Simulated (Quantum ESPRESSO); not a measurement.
## Cu2WS4 under changes of volume

One of the cells (22.963 Å³/atom); the others are scaled copies at fixed shape and fractional positions:

```
W Cu S
1.0
     5.41401    0.00000    0.00000
     0.00000    5.41401    0.00000
     0.00000    0.00000    5.48393
W Cu S
1 2 4
Direct
  0.00000 0.00000 0.00000
  0.50000 0.00000 0.00000
  0.00000 0.50000 0.00000
  0.76185 0.23815 0.23519
  0.23815 0.23815 0.76481
  0.76185 0.76185 0.76481
  0.23815 0.76185 0.23519
```

The cell comes from a database or a generator and needn't be the stable form of this composition.

| Item | Value |
| --- | --- |
| Program | Quantum ESPRESSO 7.5 |
| Functional | PBE |
| Potentials or basis | SSSP 1.3 efficiency PBE |
| Cutoff | 748 eV |
| Density cutoff | 5987 eV |
| k mesh | 5 × 5 × 5 |
| Occupations | fermi-dirac, width 0.05 eV |
| Spin | no spin polarisation |

| volume (Å³/atom) | energy over the lowest point (meV/atom) | pressure (GPa) | gap on the mesh (eV) | largest force (eV/Å) |
| --- | --- | --- | --- | --- |
| 21.585 | 49.27 | 8.7 | 1.67 | 1.617 |
| 22.045 | 27.70 | 6.3 | 1.65 | 1.154 |
| 22.504 | ? | ? | ? | ? |
| 22.963 | 3.71 | 2.1 | 1.60 | 0.328 |
| 23.422 | 0.00 | 0.3 | 1.58 | 0.051 |
| 23.882 | 1.09 | -1.2 | 1.55 | 0.386 |
| 24.341 | 6.49 | -2.7 | 1.53 | 0.703 |

Problem. What does the run at 22.504 Å³/atom give?

Solution. Energy over the lowest point 12.74 meV/atom; pressure 4.1 GPa; gap on the mesh 1.62 eV; largest force 0.725 eV/Å.

Worked out: A Birch-Murnaghan fit of order 3 (a polynomial in V^(-2/3)) to the other rows has its minimum at 23.54 Å³/atom with B0 = V·E''(V) = 83 GPa and B' = 4.4 at fixed shape and positions, which overstates the stiffness. It gives 12.75 meV/atom at 22.504 Å³/atom, against the run's 12.74, and -dE/dV = 4.1 GPa, against 4.1. A straight line through the other rows of the gap, of slope -1.18 eV per unit of ln V, gives 1.62 eV, against the run's 1.62.

Energies are extrapolated to zero smearing.

Caveats: spin-orbit coupling is left out, which moves the levels of the heavy elements; an odd mesh through Γ misses points on the zone boundary, where band edges often lie; this functional lacks dispersion, which binds the layers, so the pressure and a relaxed spacing across them are unreliable (some runs); forces of over 1 eV/Å show positions far from the minimum, so gaps and moduli don't describe the material at rest (some runs).

Run times: 7 timed runs behind this (PBE single point; inputs of 7 atoms) took 4.7 to 5.3 min of wall time each (median 5 min), on 2 threads of Arm Neoverse V1. Launch command: `OMP_NUM_THREADS=2 pw.x -in pw.in > pw.out`. The hosts were shared with other jobs, which can slow a run.
